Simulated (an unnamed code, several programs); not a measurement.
A 7-atom cell of Ga2HgTe4 (I-4) from a materials database, relaxed with r2SCAN in the unnamed code (plane waves, PAW): space group I-4 (No. 82), tetragonal; a = 6.207 Å, c = 11.888 Å in the conventional setting, 32.72 Å³ an atom. Ga has 4 Te at 2.64 Å; Ga has 4 Te at 2.65 Å; Hg has 4 Te at 2.84 Å; Te has 2 Ga at 2.64–2.65 Å and 1 Hg at 2.84 Å. The cell was then scaled with its shape and fractional coordinates held, which makes it stiffer than a relaxed compression. Calculated for a static, non-magnetic cell.

| V (Å³/atom) | E (meV/atom) |
| --- | --- |
| 30.758 | 18.44 |
| 31.739 | 4.33 |
| 32.721 | 0.00 |
| 34.684 | 14.76 |

Q: Pass a cubic E = c₀ + c₁u + c₂u² + c₃u³, with u = V − 32.475 Å³, through these points.

A: c₀ = 0.25, c₁ = -2.093, c₂ = 4.502, c₃ = -0.2625 (meV and Å³).

Q: Where is the minimum, and what bulk modulus follows?

A: dE/du = 0 at u = +0.237, so V₀ = 32.71 Å³. B = V₀ d²E/dV² = 32.71 × (2c₂ + 6c₃u) = 32.71 × 8.629 = 282 meV/Å³, and 1 meV/Å³ is 0.16022 GPa: 45 GPa. A third-order Birch-Murnaghan fit to all five points gives 32.72 Å³ and 45 GPa.

Q: Predict the energy and the pressure at the withheld volume, 33.702 Å³.

A: With u = +1.227: E ≈ 3.97 meV and P = −dE/dV ≈ -1.24 GPa. The run gives 3.91 meV and, from its stress, -1.24 GPa.

Time and hardware: 5 of the runs behind this (r2SCAN single point; inputs of 7 atoms) needed 42 to 49 s of wall time each (median 45 s), on 2 threads of Arm Neoverse V2. Launch command: `dft run input.yaml --threads 2 --pin off --max-ram 3686MiB --backend cpu --events-out ev --progress --plain --runs-dir out`. The hosts were shared, so the times are rough. The unnamed code was a development build.
